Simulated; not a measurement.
Trial inputs on Mg

All trials start from this input:

```yaml
crystal:
  lattice:
    - [-1.83599163, 1.83599163, 1.67940402]
    - [1.83599163, -1.83599163, 1.67940402]
    - [1.83599163, 1.83599163, -1.67940402]
  atoms:
    - { symbol: Mg, position: [0.0, 0.0, 0.0] }
basis:
  ecutwfc: 420
kpoints:
  mp_grid: { grid: [6, 6, 6] }
hamiltonian:
  xc: pbe
scf:
  occupations: { method: gaussian, width: 0.1 }
output:
  forces: true
  stress: true
  eigenvalues: true
```

Command:

```bash
dft run input.yaml --threads 1 --pin off --max-ram 1331MiB --backend cpu --events-out ev --progress --plain --runs-dir out
```

The run converges in 6 SCF iterations on 30 irreducible k-points: pressure 0.64 GPa, no gap.

Settings here are deliberately varied, not converged. Each trial's input is given as a difference from the reference's; energies are extrapolated to zero smearing where there is one, and pressure is positive in compression. Charged cells sit in a uniform background, and their pressures hang on that convention.

Trial 1:

```diff
 basis:
+  xc_grid: 4
 kpoints:
-  mp_grid: { grid: [6, 6, 6] }
+  mp_grid: { grid: [2, 2, 2], shift: [0, 0, 0.5] }
 scf:
-  occupations: { method: gaussian, width: 0.1 }
+  occupations: { method: fixed }
+  max_iter: 99
```

The run converges in 6 SCF iterations on 3 irreducible k-points: energy 114 meV per atom above the reference, pressure -0.94 GPa, gap on the sampled k-points 0.39 eV (the reference is a metal, so it comes from the sampling or the changed settings). It warns that the mesh lowers the symmetry.

Trial 2:

```diff
 basis:
-  ecutwfc: 420
+  ecutwfc: 270
+  xc_grid: 1
 kpoints:
-  mp_grid: { grid: [6, 6, 6] }
+  mp_grid: { grid: [5, 5, 3] }
 scf:
+  max_iter: 20
```

The run converges in 6 SCF iterations on 24 irreducible k-points: energy 115 meV per atom above the reference, pressure 0.25 GPa, no gap. It warns that the cutoff lies under the recommended one, 420 eV for these potentials; that the mesh lowers the symmetry.

Trial 3:

```diff
 hamiltonian:
+  dispersion: d3bj
 scf:
+  mixing: { beta: 0.87 }
+  initial_density: { chi_scale: 0, normalization: atom }
+  algorithm: density_mixing
+  max_iter: 60
```

The run converges in 5 SCF iterations on 30 irreducible k-points: pressure -1.38 GPa, no gap.

Trial 4:

```diff
 crystal:
   lattice:
-    - [-1.83599163, 1.83599163, 1.67940402]
-    - [1.83599163, -1.83599163, 1.67940402]
-    - [1.83599163, 1.83599163, -1.67940402]
+    - [-1.6317353957, 1.6317353957, 1.492568342]
+    - [1.6317353957, -1.6317353957, 1.492568342]
+    - [1.6317353957, 1.6317353957, -1.492568342]
+total_charge: 0.5
 basis:
-  ecutwfc: 420
+  ecutwfc: 500
 kpoints:
-  mp_grid: { grid: [6, 6, 6] }
+  mp_grid: { grid: [3, 1, 1] }
 hamiltonian:
-  xc: pbe
+  xc: r2scan
 scf:
-  occupations: { method: gaussian, width: 0.1 }
+  occupations: { method: tetrahedron_uncorrected }
+  max_iter: 68
+relax:
+  adjacent_minimum: "off"
+  f_tol: 0.02
+magnetization:
+  spin_polarized: true
+  initial_magnetization: 0.0
+  spin_locking: { lock_magnetization: hard }
+md:
+  timestep: 0.5
+  n_steps: 4
+  ensemble: nvt_langevin
+  temperature: 300
+  initial_velocities: maxwell_boltzmann
+  seed: 60
```

The program refuses the input:

```text
Error: YAML parse error: relax, md: an input makes one kind of run: give each of these sections an input of its own (the manual's quickstart, § A run on a saved structure, says how one follows another)
```

Next try, with these keys changed back:

```diff
-relax:
-  adjacent_minimum: "off"
-  f_tol: 0.02
-md:
-  timestep: 0.5
-  n_steps: 4
-  ensemble: nvt_langevin
-  temperature: 300
-  initial_velocities: maxwell_boltzmann
-  seed: 60
```

The run converges in 6 SCF iterations on 2 irreducible k-points: pressure 30.67 GPa (with the neutralising background of the charged cell), no gap, cell moment 0.00 μB. It warns that the printed bands weren't solved further after the SCF; that no starting moments were given; that the SCF threshold is loose for the stress; that the mesh lowers the symmetry.

Trial 5:

```diff
 crystal:
   atoms:
-    - { symbol: Mg, position: [0.0, 0.0, 0.0] }
+    - { symbol: Mg, position: [0.0, 0.0, 0.0], spin: -1.0 }
 scf:
-  occupations: { method: gaussian, width: 0.1 }
+  occupations: { method: cold, width: 0.034 }
+  lower_state_search: "off"
 output:
+  populations: true
+magnetization:
+  spin_polarized: true
```

The run converges in 13 SCF iterations on 30 irreducible k-points: energy 0.35 meV per atom above the reference, pressure 0.64 GPa, no gap, cell moment -0.06 μB. It warns that the starting moments were lost; that the state wasn't tested for a lower one.

Trial 6:

```diff
 basis:
-  ecutwfc: 420
+  ecutwfc: 530
+  ecutrho_ratio: 12
 scf:
+  n_extra_bands: 8
```

The run converges in 6 SCF iterations on 30 irreducible k-points: energy 0.19 meV per atom below the reference, pressure 0.64 GPa, no gap.

Trial 7 (volume scaled):

```diff
 crystal:
   lattice:
-    - [-1.83599163, 1.83599163, 1.67940402]
-    - [1.83599163, -1.83599163, 1.67940402]
-    - [1.83599163, 1.83599163, -1.67940402]
+    - [-1.917957506, 1.917957506, 1.7543792102]
+    - [1.917957506, -1.917957506, 1.7543792102]
+    - [1.917957506, 1.917957506, -1.7543792102]
 kpoints:
+  band_path: { path: [[0, 0, 0], [0.5, 0, 0], [0.5, 0.5, 0.5]], npoints: 8 }
 hamiltonian:
-  xc: pbe
+  xc: pbesol
```

The run converges in 6 SCF iterations on 30 irreducible k-points: pressure -3.66 GPa, no gap.

Trial 8:

```diff
 basis:
+  ecutrho_ratio: 12
 kpoints:
-  mp_grid: { grid: [6, 6, 6] }
+  mp_grid: { grid: [6, 1, 1] }
 hamiltonian:
-  xc: pbe
+  xc: blyp
 scf:
-  occupations: { method: gaussian, width: 0.1 }
+  occupations: { method: fermi_dirac, width: "600 K" }
+  n_extra_bands: 20
+  mixing: { algorithm: anderson, beta: 0.14 }
+  initial_density: { chi_scale: 0, normalization: atom }
+  max_iter: 96
```

The run converges in 9 SCF iterations on 4 irreducible k-points: pressure -17.56 GPa, gap on the sampled k-points 0.77 eV (the reference is a metal, so it comes from the sampling or the changed settings). It warns that the mesh lowers the symmetry.

Trial 9:

```diff
 basis:
-  ecutwfc: 420
+  ecutwfc: 270
 kpoints:
-  mp_grid: { grid: [6, 6, 6] }
+  mp_grid: { grid: [7, 5, 1] }
 hamiltonian:
-  xc: pbe
+  xc: pw92
 scf:
-  occupations: { method: gaussian, width: 0.1 }
+  occupations: { method: fermi_dirac }
```

The run converges in 6 SCF iterations on 18 irreducible k-points: pressure -10.08 GPa. It warns that the cutoff lies under the recommended one, 420 eV for these potentials; that the mesh lowers the symmetry.

Trial 10 (volume scaled):

```diff
 crystal:
   lattice:
-    - [-1.83599163, 1.83599163, 1.67940402]
-    - [1.83599163, -1.83599163, 1.67940402]
-    - [1.83599163, 1.83599163, -1.67940402]
+    - [-1.819939772, 1.819939772, 1.664721189]
+    - [1.819939772, -1.819939772, 1.664721189]
+    - [1.819939772, 1.819939772, -1.664721189]
 kpoints:
-  mp_grid: { grid: [6, 6, 6] }
+  mp_grid: { kspacing: 1.1 }
 scf:
-  occupations: { method: gaussian, width: 0.1 }
+  occupations: { method: fermi_dirac, width: "1000 K" }
+  lower_state_search: "off"
```

The run converges in 6 SCF iterations on 6 irreducible k-points: energy 389 meV per atom above the reference, pressure 1.56 GPa.

Time and hardware: 11 of the runs behind this needed 0.94 to 5.4 s of wall time each (median 1.8 s), on one thread of Arm Neoverse N1 (where recorded). Of these: PBE single point (6 runs), 0.94 to 4.5 s each; PBE+D3(BJ) single point, 1.8 s; BLYP single point, 2.1 s; PBEsol single point, 2.6 s; r2SCAN single point, 5.4 s. The times give a sense of scale, and aren't a controlled comparison. Some hosts were shared with other jobs. The program was a development build.
